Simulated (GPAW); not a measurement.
# CaF2 (P4/mmm) in GPAW: equation of state

How stiff is CaF2 in PBE, and what volume does it want? The cell is scaled to several volumes.

All numbers are computed with GPAW 26.7.0; they aren't measurements. Logs are shortened: lines on timing, memory, paths and dates and some standing lists are left out, and cuts for length are marked. The log counts tension as positive stress, the text compression.

### Step 1. Starting point

Symmetry: P4/mmm, No. 123, tetragonal system. Conventional cell: a = 3.750 Å, b = 3.750 Å, c = 3.023 Å, α = 90.00°, β = 90.00°, γ = 90.00°. Ca (site symmetry 4/mmm) is surrounded by 8 F at 2.41 Å. Around F (site symmetry mmm) lie 4 Ca at 2.41 Å and 4 F at 2.65 Å.

The cell comes from a database or a generator and needn't be the stable form of this composition.

### Step 2. Equation of state, PBE

File run.py:

```python
from ase import Atoms
from ase.eos import EquationOfState
from ase.io import Trajectory
from ase.units import GPa
from gpaw import GPAW, PW

atoms = Atoms(['Ca', 'F', 'F'],
              cell=[[3.749573, 0.0, 0.0],
                    [0.0, 3.749573, 0.0],
                    [0.0, 0.0, 3.022894]],
              scaled_positions=[[0.0, 0.0, 0.5],
                                [0.5, 0.0, 0.0],
                                [0.0, 0.5, 0.0]],
              pbc=True)

traj = Trajectory('eos.traj', 'w')
volumes, energies = [], []
for x in [0.94, 0.96, 0.98, 1.0, 1.02, 1.04, 1.06]:
    a = atoms.copy()
    a.set_cell(atoms.cell * x**(1 / 3), scale_atoms=True)
    calc = GPAW(mode=PW(800),
                xc='PBE',
                kpts={'size': (7, 7, 9), 'gamma': True},
                occupations={'name': 'fermi-dirac', 'width': 0.05},
                nbands=22,
                convergence={'density': 1e-05, 'energy': 1e-05},
                maxiter=150,
                txt=f'eos-{x:.2f}.txt')
    a.calc = calc
    energies.append(a.get_potential_energy(force_consistent=True))
    volumes.append(a.get_volume())
    p = -a.get_stress()[:3].mean() / GPa
    calc.write(f'eos-{x:.2f}.gpw')
    traj.write(a)
    print(f'{x:.2f} {volumes[-1]:10.4f} A^3 {energies[-1]:14.6f} eV {p:9.3f} GPa', flush=True)

v0, e0, B = EquationOfState(volumes, energies, eos='birchmurnaghan').fit()
print(f'V0 = {v0:.4f} A^3, E0 = {e0:.6f} eV, B0 = {B / GPa:.2f} GPa')
```

Potentials or basis: GPAW PAW data sets (gpaw-data 1.2.1), pw.

Started as:

```sh
$ OMP_NUM_THREADS=1 python run.py
```

The log of the run:

```text
__  _  _
 | _ |_)|_||  |
 |__||  | ||/\| - 26.7.0

Input parameters:
  mode=PW(ecut=800.0),
  convergence={'density': 1e-05, 'energy': 1e-05},
  kpts=MonkhorstPack(size=(7, 7, 9), gamma=True),
  maxiter=150,
  nbands=22,
  occupations=Occupations(name='fermi-dirac', width=0.05),
  xc=XC(name='PBE')

Diagonalizing LCAO Hamiltonian
Converting LCAO to pw mode
   .--------.
  /|        |
 * |        |
 | |        |
 Ca.--------.
 |F        /
 *---F----*

Atoms  # Å, Bohr magnetons
|   | symbol |        x |        y |        z |    initial magnetic moments |
|---|--------|----------|----------|----------|-----------------------------|
| 0 |     Ca | 0.000000 | 0.000000 | 1.480592 | ( 0.0000,  0.0000,  0.0000) |
| 1 |      F | 1.836515 | 0.000000 | 0.000000 | ( 0.0000,  0.0000,  0.0000) |
| 2 |      F | 0.000000 | 1.836515 | 0.000000 | ( 0.0000,  0.0000,  0.0000) |

Unit cell  # Å
| periodic |        x |        y |        z |  lengths |    angles |
|----------|----------|----------|----------|----------|-----------|
|      yes | 3.673030 | 0.000000 | 0.000000 | 3.673030 | 90.000000 |
|      yes | 0.000000 | 3.673030 | 0.000000 | 3.673030 | 90.000000 |
|      yes | 0.000000 | 0.000000 | 2.961185 | 2.961185 | 90.000000 |

Number of symmetries: 16
Symmetry operations  # r_c * U_cc + t_c -> r_c
|    | kind |            matrix            |
|----|------|------------------------------|
|  0 |  E   |  1, 0, 0,  0, 1, 0,  0, 0, 1 |
|  1 |  σ   |  1, 0, 0,  0, 1, 0,  0, 0,-1 |
|  2 |  σ   |  1, 0, 0,  0,-1, 0,  0, 0, 1 |
|  3 |  C2  |  1, 0, 0,  0,-1, 0,  0, 0,-1 |
|  4 |  σ   |  0, 1, 0,  1, 0, 0,  0, 0, 1 |
|  5 |  C2  |  0, 1, 0,  1, 0, 0,  0, 0,-1 |
|  6 |  C4  |  0, 1, 0, -1, 0, 0,  0, 0, 1 |
|  7 |  S4  |  0, 1, 0, -1, 0, 0,  0, 0,-1 |
|  8 |  C4  |  0,-1, 0,  1, 0, 0,  0, 0, 1 |
|  9 |  S4  |  0,-1, 0,  1, 0, 0,  0, 0,-1 |
| 10 |  σ   |  0,-1, 0, -1, 0, 0,  0, 0, 1 |
| 11 |  C2  |  0,-1, 0, -1, 0, 0,  0, 0,-1 |
| 12 |  σ   | -1, 0, 0,  0, 1, 0,  0, 0, 1 |
| 13 |  C2  | -1, 0, 0,  0, 1, 0,  0, 0,-1 |
| 14 |  C2  | -1, 0, 0,  0,-1, 0,  0, 0, 1 |
| 15 |  i   | -1, 0, 0,  0,-1, 0,  0, 0,-1 |

BZ-sampling:
  Number of BZ points: 441
  Number of IBZ points: 50

  Monkhorst-Pack size: [7, 7, 9]
  Monkhorst-Pack shift: [0, 0, 0]

K-points  # in reciprocal-cell coordinates
|     |                                coordinates |     weight |
|-----|--------------------------------------------|------------|
|   0 | (  0.00000000,   0.00000000,   0.00000000) | 0.00226757 |
|   1 | (  0.00000000,   0.00000000,   0.11111111) | 0.00453515 |
|   2 | (  0.00000000,   0.00000000,   0.22222222) | 0.00453515 |
|   3 | (  0.00000000,   0.00000000,   0.33333333) | 0.00453515 |
|   4 | (  0.00000000,   0.00000000,   0.44444444) | 0.00453515 |
|   5 | (  0.14285714,   0.00000000,   0.00000000) | 0.00907029 |
|   6 | (  0.14285714,   0.00000000,   0.11111111) | 0.01814059 |
|   7 | (  0.14285714,   0.00000000,   0.22222222) | 0.01814059 |
|   8 | (  0.14285714,   0.00000000,   0.33333333) | 0.01814059 |
|   9 | (  0.14285714,   0.00000000,   0.44444444) | 0.01814059 |
| ... |                                            |            |
|  49 | (  0.42857143,   0.42857143,   0.44444444) | 0.01814059 |

Plane wave coefficients: 2074
Cutoff: 800.0 eV

Spin-components: 1 (collinear spins)
Bands:           22
Projectors:      15
Spin-degeneracy: 2
Datatype:        complex128

Parallelization:
  kpt:    1
  domain: 1
  band:   1

Density:
  Valence electrons: 24.0
  Components: 1
  Grid points: [24 24 20]
  Charge: 0.0  # |e|

Potential:
  Grid points: [24 24 20]

species:
  Ca:
    name:    Calcium
    Z:       20.0
    valence: 10
    core:    10
    charge:  0.0  # [|e|]
    compensation charges:
      type: gauss
      rc: 0.37  # [Å]
      lmax: 2
    cutoffs:
      filter: 2.10  # [Å]
      core: 1.17  # [Å]
    projectors
    | kind |    occ | energy [eV] | rcut [Å] |
    |------|--------|-------------|----------|
    |   3s |  2.000 |     -47.086 |    1.175 |
    |   4s |  2.000 |      -3.766 |    1.175 |
    |   3p |  6.000 |     -28.008 |    1.154 |
    |    p |        |      -0.797 |    1.154 |
    |    d |        |       0.000 |    0.937 |

    Using partial waves for Ca as LCAO basis

  F:
    name:    Fluorine
    Z:       9.0
    valence: 7
    core:    2
    charge:  0.0  # [|e|]
    compensation charges:
      type: gauss
      rc: 0.20  # [Å]
      lmax: 2
    cutoffs:
      filter: 1.14  # [Å]
      core: 0.74  # [Å]
    projectors
    | kind |    occ | energy [eV] | rcut [Å] |
    |------|--------|-------------|----------|
    |   2s |  2.000 |     -29.898 |    0.635 |
    |   2p |  5.000 |     -11.110 |    0.635 |
    |    s |        |      -2.687 |    0.635 |
    |    p |        |      16.102 |    0.635 |
    |    d |        |       0.000 |    0.635 |

    Using partial waves for F as LCAO basis

Reference energy: -23939.030803  # eV

eigensolver:
  PPCG
  Converge bands: occupied
  niter=2

density mixing:
  MSR1-Mixer
  Pratt-step length: 0.05
  Maximum mixing coefficient: 0.75
  Old densities: 10
  SVD Regularization: 0.005
  Good broyden scale: 1.0
  Trust region scale: 1.0
  Backstep threshold: 4.0
  History deletion threshold: 6.0
  Fourier metric: weight=20.0, sigma=0.015

occupation numbers:
  Fermi-Dirac:
    width: 0.0500  # eV

poisson solver:
  ecut: 6400.0  # eV

xc functional:
  name: PBE with 2 nearest neighbor stencil

convergence criteria:
- Maximum integral of absolute [dens]ity change: 1e-05 electrons / valence electron
- Maximum [total energy] change in last 3 cyles: 1e-05 eV / valence electron
- Maximum integral of absolute [eigenst]ate change: 4e-08 eV^2 / valence electron
maximum number of iterations: 150

SCF iterations
|iter     | |      energy | eigst |  dens |
|---------|-|-------------|-------|-------|
|iter:   1| |  -17.418442 | -0.04 |       |
|iter:   2| |  -17.196739 | -2.12 | -1.13 |
|iter:   3| |  -16.578638 | -0.70 | -1.17 |
|iter:   4| |  -16.591839 | -2.82 | -1.62 |
|iter:   5| |  -16.604915 | -3.31 | -1.91 |
|iter:   6| |  -16.605045 | -5.28 | -2.99 |
|iter:   7| |  -16.605085c| -5.75 | -3.36 |
|iter:   8| |  -16.605086c| -7.63c| -4.24 |
|iter:   9| |  -16.605086c| -7.80c| -4.99 |
|iter:  10| |  -16.605086c| -8.32c| -5.56c|

Converged in 10 steps
Energy contributions relative to reference atoms: (reference = -23939.030803)

Energy contributions:
  Kinetic:          22.480436
  Coulomb:         -19.526701
  Zero:             -0.435807
  External:          0.000000
  Xc:              -19.123013
  Entropy:           0.000000
  Spinorbit:         0.000000
  ----------------------------
  Free energy:     -16.605086
  Extrapolated:    -16.605086

dipole moment: (-23.070151, -23.070151, -17.669431)  # |e|*Ang

Fermi level: 3.919
Eigenvalues  # (at kpt = [0.000, 0.000, 0.000])
| band index |      eig [eV] | occ [0-2] |
|------------|---------------|-----------|
|          0 |       -35.408 |     2.000 |
|        ... |               |           |
|          4 |       -16.387 |     2.000 |
|          5 |       -16.074 |     2.000 |
|          6 |        -0.573 |     2.000 |
|          7 |        -0.573 |     2.000 |
|          8 |         0.374 |     2.000 |
|          9 |         0.762 |     2.000 |
|         10 |         1.265 |     2.000 |
|         11 |         1.265 |     2.000 |
|         12 |         7.066 |     0.000 |
|         13 |         8.789 |     0.000 |
|         14 |         9.714 |     0.000 |
|         15 |        10.368 |     0.000 |
|         16 |        11.168 |     0.000 |
|         17 |        11.168 |     0.000 |
|         18 |        17.822 |     0.000 |
|         19 |        19.783 |     0.000 |
|        ... |               |           |
|         21 |        24.248 |     0.000 |

Gap: 5.230 eV
Transition (v -> c):
  (s=0, k=49, n=11, [0.43, 0.43, 0.44]) -> (s=0, k=0, n=12, [0.00, 0.00, 0.00])
Direct/indirect transitions are different
Direct gap: 5.800 eV
Transition at: (s=0, k=0, n=11, [0.00, 0.00, 0.00])

Stress tensor  # eV/Ang^3
|         x |         y |         z |
|-----------|-----------|-----------|
| -0.023598 |  0.000000 |  0.000000 |
|  0.000000 | -0.023598 |  0.000000 |
|  0.000000 |  0.000000 | -0.026980 |

# Writing to eos-0.94.gpw (mode='')
```

It took 2.4 min on 1 thread of AMD EPYC 7B13 (Zen 3), shared host; peak memory 0.35 GiB.

What came out:

| Property | Result |
| --- | --- |
| Equilibrium volume | 14.21 Å³/atom |
| Bulk modulus at fixed shape and positions | 74 GPa |
| Pressure derivative of the bulk modulus | 4.2 |

Energy against volume, from the lowest point:
```tsv
volume (Å³/atom)	energy (meV/atom)
13.317	14.51
13.600	6.53
13.883	1.77
14.167	0.00
14.450	0.95
14.733	4.23
15.017	9.72
```

Caveat: the cell was scaled at fixed shape and fractional positions, which overstates the stiffness of a crystal with free parameters, most of all of layers and chains.
